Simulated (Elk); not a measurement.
# MnPt: near-edge spectrum at the Mn L2,3 edge

```xyz
2
Lattice="2.8300 0.0000 0.0000 0.0000 2.8300 0.0000 0.0000 0.0000 3.6600" Properties=species:S:1:pos:R:3 pbc="T T T"
Mn    0.0000    0.0000    0.0000
Pt    1.4150    1.4150    1.8300
```

Atom numbers follow the list: Mn1, Pt2.

Conventional cell: a = 2.830 Å, b = 2.830 Å, c = 3.660 Å, α = 90.00°, β = 90.00°, γ = 90.00°. Mn (atom 1) is surrounded by 8 Pt at 2.71 Å and 4 Mn at 2.83 Å. Around Pt (atom 2) lie 8 Mn at 2.71 Å and 4 Pt at 2.83 Å.

The geometry is COD entry 1523307, unchecked; take it as a test cell.

Runs of this kind can end on a higher state of the open shell or of the magnetic order, so this needn't be the ground state of the method.

These are results of Elk 11.2.3 with local patches, DFT, PBE, all-electron APW+lo, Dirac cores, scalar-relativistic bands with second-variational spin-orbit coupling, not measurements.

Numerical set-up: a Γ-centred 12×12×9 k mesh, Fermi–Dirac smearing of 0.272 eV, R·Kmax = 8 on the mean sphere radius, lmax = 10, spin-polarised from start moments Mn1 up, magnetisation along z, ending with a spin moment of 3.80 μB in the cell; no run of a second program bears this one out, and levels, gaps and moments can depend on Elk's basis and start; Elk's second-variational spin–orbit coupling lacks p1/2 local orbitals, so p splittings of heavy atoms come out low, by 10 to 20 %.

The Mn 2p shell is put among the bands by a local orbital, and Im ε is summed over dipole transitions between independent particles: no core hole and no many-body shifts, Lorentzian width 0.27 eV, then smoothed by a Gaussian of σ = 0.45 eV. The mean is that of the xx, yy and zz components. Energies count from the threshold (the core level to the lowest empty state), 619 eV on the Kohn–Sham scale; measured edges lie higher. Transitions from the deeper spin–orbit partner start 10.8 eV higher, and overlap the range shown. Heights depend on the basis, and the smearing of the occupations adds weight just under the threshold. Peak positions grow less certain, by 1 to 2 eV, past some 12 eV over an onset, and fine ripples come from the finite k mesh.

Intensity scaled to 100 at the maximum of the mean:

| E − threshold (eV) | mean | E ∥ x | E ∥ y | E ∥ z |
| --- | --- | --- | --- | --- |
| -1.5 | 4 | 4 | 4 | 4 |
| -0.5 | 13 | 13 | 13 | 12 |
| 0.4 | 43 | 45 | 45 | 39 |
| 1.3 | 83 | 82 | 82 | 86 |
| 2.3 | 98 | 95 | 95 | 105 |
| 3.2 | 58 | 59 | 59 | 58 |
| 4.2 | 30 | 30 | 30 | 30 |
| 5.1 | 19 | 19 | 19 | 19 |
| 6.0 | 15 | 15 | 15 | 16 |
| 7.0 | 14 | 13 | 13 | 15 |
| 7.9 | 12 | 13 | 13 | 12 |
| 8.9 | 12 | 13 | 13 | 11 |
| 9.8 | 16 | 17 | 17 | 13 |
| 10.7 | 26 | 28 | 28 | 24 |
| 11.7 | 43 | 44 | 44 | 41 |
| 12.6 | 55 | 54 | 54 | 59 |
| 13.6 | 42 | 41 | 41 | 43 |
| 14.5 | 25 | 25 | 25 | 25 |
| 15.4 | 20 | 20 | 20 | 21 |
| 16.4 | 17 | 17 | 17 | 18 |
| 17.3 | 14 | 14 | 14 | 15 |

Problem. List the distinct peaks of the mean spectrum (prominence of 5 units or more within this range), on the full energy grid.

Solution. 2.1 eV (100), 12.6 eV (55).

Cost: the Elk run behind this (2 atoms in its input) took 38 min (wall time) on one thread (processor not recorded). Command: `OMP_NUM_THREADS=1 elk`.
